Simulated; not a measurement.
**Levels of theory for CH₄ (I-43m)**

All numbers come from an electronic-structure code. Spin-unpolarised throughout; all numbers are computed.

A 5-atom cell of CH₄ (I-43m) from a materials database, relaxed with r2SCAN+rVV10. Space group I-43m (No. 217), cubic; a = 4.505 Å in the conventional setting, 9.15 Å³ an atom. H is surrounded by 1 C at 1.09 Å; C is surrounded by 4 H at 1.09 Å.

```cif
data_structure
_symmetry_space_group_name_H-M 'I-43m'
_symmetry_Int_Tables_number 217
_cell_length_a 4.5054
_cell_length_b 4.5054
_cell_length_c 4.5054
_cell_angle_alpha 90.000
_cell_angle_beta 90.000
_cell_angle_gamma 90.000
_cell_volume 91.45
loop_
_atom_site_label
_atom_site_type_symbol
_atom_site_symmetry_multiplicity
_atom_site_Wyckoff_symbol
_atom_site_fract_x
_atom_site_fract_y
_atom_site_fract_z
_atom_site_occupancy
H1 H 8 c 0.36046 0.36046 0.63954 1
C1 C 2 a 0.00000 0.00000 0.00000 1
```

Gaps on the r2SCAN+rVV10 cell, each the least over its mesh and the special points:
```csv
level,k mesh,gap (eV),kind,edges,least direct gap (eV),rough cost
LDA,8×8×8,7.44,direct,Γ,7.44,1.5 core-seconds
PBE,8×8×8,7.95,direct,Γ,7.95,2.4 core-seconds
r2SCAN,8×8×8,8.50,direct,Γ,8.50,3 core-seconds
HSE06,4×4×4,9.46,direct,Γ,9.46,12 core-seconds
DDH-PBE0,4×4×4,12.78,direct,Γ,12.78,17 core-seconds
PBE0,4×4×4,10.23,direct,Γ,10.23,12 core-seconds
r2SCAN0,4×4×4,10.51,direct,Γ,10.51,16 core-seconds
```
PBE: smearing of 0.02 eV; the others have fixed occupations.
Wave cutoffs: 420 eV, 500 eV (r2SCAN, r2SCAN0).
Costs come from shared machines and give only the order; PBE's includes the band path. The runs had 4 threads of Arm Neoverse V2, with other jobs on the host.

The HSE06 gap is direct at Γ: 9.46 eV.

r2SCAN covers 37 % of the step from PBE to HSE06. Among these functionals the gap stays direct.

r2SCAN (ground state on 6×6×6): ε∞: 1.88 in all directions. Born charges, averaged over directions: H +0.02, C -0.08 e. PBE (ground state on 6×6×6): The electronic dielectric tensor ε∞ is 1.90 in all directions. Born charges, averaged over directions: H +0.03, C -0.11 e.

The meshes of the hybrids are coarse, so their gaps aren't converged to the digits shown.
